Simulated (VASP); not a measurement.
SrIr2:

```
Ir Sr
1.0
     0.00000    3.85000    3.85000
     3.85000    0.00000    3.85000
     3.85000    3.85000    0.00000
Ir Sr
4 2
Direct
  0.12500 0.62500 0.12500
  0.12500 0.12500 0.62500
  0.62500 0.12500 0.12500
  0.12500 0.12500 0.12500
  0.75000 0.75000 0.75000
  0.50000 0.50000 0.50000
```

```yaml
Program: VASP 6.6.1
Task: single point
Functional: PBE
Potentials_or_basis: VASP PAW PBE potentials, release 64 (Ir, Sr_sv)
Cutoff: 520 eV
k_mesh: 6 × 6 × 6
Occupations: fermi-dirac, width 0.05 eV
Spin: no spin polarisation
```

On this cell: pressure 3.1 GPa; largest force zero by symmetry; band gap on the k mesh none (metal or under the smearing width).

The same run follows on a disturbed copy (atoms moved at random, drawn with an rms of 0.05 Å):

```
Ir Sr
1.0
     0.00000    3.85000    3.85000
     3.85000    0.00000    3.85000
     3.85000    3.85000    0.00000
Ir Sr
4 2
Direct
  0.12596 0.62448 0.11937
  0.12246 0.12809 0.62431
  0.63476 0.12192 0.12094
  0.12184 0.12373 0.13534
  0.75193 0.73974 0.75955
  0.50891 0.49240 0.50315
```

Problem. What does the disturbed cell give?

Solution. The energy (extrapolated to zero smearing) moves by +4.9 meV/atom; pressure 3.3 GPa; largest force 0.387 eV/Å; band gap on the k mesh none (metal or under the smearing width).

Forces on the atoms (eV/Å):
```
Ir   0.132  0.259  0.028
Ir  -0.263  0.154  0.027
Ir   0.134  0.074 -0.173
Ir  -0.160  0.126  0.104
Sr   0.011 -0.294  0.176
Sr   0.147 -0.318 -0.163
```

Stress tensor (GPa, compression positive):
```
 3.40  0.01 -0.02
 0.01  3.36  0.00
-0.02  0.00  3.26
```

Run times: of two timed runs behind this (PBE single point; inputs of 6 atoms), the shorter needed 70 s of wall time and the longer 9.2 min, on one MPI rank of Intel Xeon Platinum 8488C (Sapphire Rapids). Launch command: `mpirun -np 1 vasp_std > vasp.out`. The hosts were shared with other jobs.
